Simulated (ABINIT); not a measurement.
TlBi2:

```
Bi Tl
1.0
     5.70866    0.00000    0.00000
    -2.85433    4.94385    0.00000
     0.00000    0.00000    3.39376
Bi Tl
2 1
Direct
  0.33333 0.66667 0.50000
  0.66667 0.33333 0.50000
  0.00000 0.00000 0.00000
```

The cell is a database's computed one.

Base run:

| Quantity | Value |
| --- | --- |
| Program | ABINIT 10.8.3 (patched build) |
| Functional | PW91 |
| Potentials or basis | JTH PAW PBE v2.0 |
| Cutoff | 599 eV |
| k mesh | 6 × 6 × 8 |
| Occupations | fermi-dirac, width 0.05 eV |
| Spin | no spin polarisation |

Its results: band gap on the k mesh none (metal or under the smearing width); pressure 0.7 GPa.

Problem. After a change of settings the same cell gave: band gap on the k mesh none (metal or under the smearing width); pressure -1.6 GPa. Which change was it?
A. functional from PW91 to PBE; k mesh from 6 × 6 × 8 to 5 × 5 × 6
B. functional from PW91 to rPW86PBE
C. functional from PW91 to AM05

Solution. C.

AM05 binds more tightly than PW91, so the same cell stands under less pressure.

Caveats: the PAW data sets were made with another functional, which shifts forces and pressure a little; spin-orbit coupling is left out, which moves the levels of the heavy elements.

Wall times with 3 atoms in the input: PBE single point, 81 s; rPW86PBE band structure, 6.4 min; PW91 band structure, 7 min; AM05 band structure, 8.3 min. They ran on one thread of Arm Neoverse V1. Launch command: `abinit run.abi > log 2>&1`. Each time covers all that its run computed. The hosts were shared with other jobs, which can slow a run.
